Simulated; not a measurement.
**Orbital character of the bands of LiAlO₂**

```yaml
crystal:
  lattice:
    - [1.40015, 0.80838, 4.73867]
    - [-1.40015, 0.80838, 4.73867]
    - [0.00000, -1.61675, 4.73867]
  atoms:
    - { symbol: Li, position: [0.00000, 0.00000, 0.00000] }
    - { symbol: Al, position: [0.50000, 0.50000, 0.50000] }
    - { symbol: O, position: [0.23750, 0.23750, 0.23750] }
    - { symbol: O, position: [0.76250, 0.76250, 0.76250] }
```

Atom numbers follow the list: Li1, Al2, O3, O4.

The cell comes from COD entry 9009880, which wasn't checked; take it as a given geometry.

Computed with DFT, PBE, all-electron LAPW, scalar-relativistic.

The runs use a Γ-centred 12×12×12 k mesh, Fermi–Dirac smearing of 0.03 eV, basis error target 0.5 meV/atom, no spin polarisation.

Weights are projections on a minimal set of Löwdin-orthogonalised atomic shells, summed over atoms of an element; the rest lies outside that basis, and weights on diffuse cation s shells are inflated where empty shells are missing from it. Energies are in eV from the valence-band top.

Points: S0 (0.343, -0.343, 0.000), T (0.500, 0.500, 0.500).

| state | character |
| --- | --- |
| S0, -5.05 eV | ? |
| S0, -4.39 eV | O 2p 78 %, Al 3p 17 % |
| S0, -4.20 eV | ? |
| S0, -2.95 eV | ? |
| S0, -1.10 eV | O 2p 97 % |
| S0, -1.04 eV | O 2p 97 % |
| T, -3.79 eV | O 2p 81 %, O 2s 11 %, Al 3s 4 % |
| T, -1.68 eV | O 2p 79 %, Li 2s 13 % |
| T, -0.95 eV (×2) | O 2p 98 % |
| T, -0.21 eV (×2) | ? |

Fill in "character" for the row "S0, -2.95 eV".

O 2p 80 %, Al 3p 19 %.

What belongs in the row "T, -0.21 eV (×2)", column "character"?

O 2p 96 %.

What belongs in the row "S0, -5.05 eV", column "character"?

O 2p 75 %, Al 3s 22 %.

Fill in "character" for the row "S0, -4.20 eV".

O 2p 78 %, Al 3p 14 %.

Timing: the run behind this (4 atoms in its input) took 49 s of wall time on one thread (processor not recorded). The program was a development build.
